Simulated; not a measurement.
Theory: DFT PBE, scalar-relativistic, plane waves, PAW. All cells share a 420 eV cutoff and Γ-centred k meshes spaced at most 0.3 Å⁻¹ (0.19 for metals, 2π included).

These are static lattice energies at zero pressure. Larger cells and other orderings weren't all tried, so the list isn't exhaustive. Spin–orbit coupling is left out. No run is spin-polarised.

6 distinct structures were compared, and only named types are asked about.

Task: Which is lower for NaI, the rock salt or the caesium chloride structure, and by how much?

Result: The rock salt structure, by 156 meV/atom. It takes 34.8 Å³/atom against 33.5.

Timing: 11 of the runs behind this (PBE cell relaxation) took 4.8 s to 2.8 min of wall time each (median 28 s), on 1 to 4 threads of various Arm Neoverse and Intel Xeon processors (where recorded). Some shared hosts; development build.
